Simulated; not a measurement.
Input, command and steps of a relaxation.

```yaml
crystal:
  lattice:
    - [-2.0619468744, 2.0619468744, 4.8986134464]
    - [2.0619468744, -2.0619468744, 4.8986134464]
    - [2.0619468744, 2.0619468744, -4.8986134464]
  atoms:
    - { symbol: "Y", position: [0.0, 0.0, 0.0] }
    - { symbol: Si, position: [0.3817060998, 0.3817060998, 0.0] }
    - { symbol: Si, position: [0.6182939002, 0.6182939002, 0.0] }
    - { symbol: Pd, position: [0.75, 0.25, 0.5] }
    - { symbol: Pd, position: [0.25, 0.75, 0.5] }
basis:
  ecutwfc: 420
kpoints:
  mp_grid: { grid: [12, 12, 12] }
hamiltonian:
  xc: pbesol
scf:
  occupations: { method: gaussian, width: 0.1 }
output:
  forces: true
  stress: true
  eigenvalues: true
relax:
  adjacent_minimum: "off"
  f_tol: 0.005
  max_steps: 80
  cell: { stress_tol: 0.05 }
```

```bash
dft run input.yaml --threads 1 --pin off --max-ram 2560MiB --backend cpu --events-out ev --progress --plain --runs-dir out
```

All numbers below come from an electronic-structure code, DFT PBEsol, scalar-relativistic, plane waves, PAW.

Of 5 frames 4 are shown, positions in Å and forces in eV/Å; the SCF threshold varies from step to step. Steps run on the plane waves of an earlier cell, with a Pulay correction in the pressure. The basis is chosen afresh for the last frame, the zero of the energies, and at times for earlier ones too; energy and pressure can step there, also at an unchanged geometry. Where two frames share a geometry here, they differ by under 2 meV/atom and 0.3 GPa.

```xyz
5
Lattice="-2.0619 2.0619 4.8986 2.0619 -2.0619 4.8986 2.0619 2.0619 -4.8986" Properties=species:S:1:pos:R:3:forces:R:3 pbc="T T T" step=1 free_energy_over_end_meV_per_atom=0.88 pressure_GPa=0.03
Y     0.0000    0.0000    0.0000    0.0000    0.0000    0.0000
Si    0.0000    0.0000    3.7397    0.0000    0.0000    0.0575
Si    0.0000    0.0000    6.0576    0.0000    0.0000   -0.0575
Pd    0.0000    2.0619    2.4493    0.0000    0.0000    0.0000
Pd    2.0619    0.0000    2.4493    0.0000    0.0000    0.0000
5
Lattice="-2.0518 2.0518 4.9373 2.0518 -2.0518 4.9373 2.0518 2.0518 -4.9373" Properties=species:S:1:pos:R:3:forces:R:3 pbc="T T T" step=2 free_energy_over_end_meV_per_atom=0.06 pressure_GPa=0.12
Y     0.0000    0.0000    0.0000    0.0000    0.0000    0.0000
Si    0.0000    0.0000    3.7773    0.0000    0.0000    0.0483
Si    0.0000    0.0000    6.0973    0.0000    0.0000   -0.0483
Pd    0.0000    2.0518    2.4686    0.0000    0.0000    0.0000
Pd    2.0518    0.0000    2.4686    0.0000    0.0000    0.0000
5
Lattice="-2.0500 2.0500 4.9500 2.0500 -2.0500 4.9500 2.0500 2.0500 -4.9500" Properties=species:S:1:pos:R:3:forces:R:3 pbc="T T T" step=3 free_energy_over_end_meV_per_atom=0.00 pressure_GPa=-0.08
Y     0.0000    0.0000    0.0000    0.0000    0.0000    0.0000
Si    0.0000    0.0000    3.7906    0.0000    0.0000    0.0125
Si    0.0000    0.0000    6.1094    0.0000    0.0000   -0.0125
Pd    0.0000    2.0500    2.4750    0.0000    0.0000    0.0000
Pd    2.0500    0.0000    2.4750    0.0000    0.0000    0.0000
5
Lattice="-2.0491 2.0491 4.9505 2.0491 -2.0491 4.9505 2.0491 2.0491 -4.9505" Properties=species:S:1:pos:R:3:forces:R:3 pbc="T T T" step=5 free_energy_over_end_meV_per_atom=0.00 pressure_GPa=0.02
Y     0.0000    0.0000    0.0000    0.0000    0.0000    0.0000
Si    0.0000    0.0000    3.7920    0.0000    0.0000    0.0014
Si    0.0000    0.0000    6.1090    0.0000    0.0000   -0.0014
Pd    0.0000    2.0491    2.4752    0.0000    0.0000    0.0000
Pd    2.0491    0.0000    2.4752    0.0000    0.0000    0.0000
```

Time: 120 s on 1 thread of Arm Neoverse V2, on a shared host, peak memory 0.63 GiB.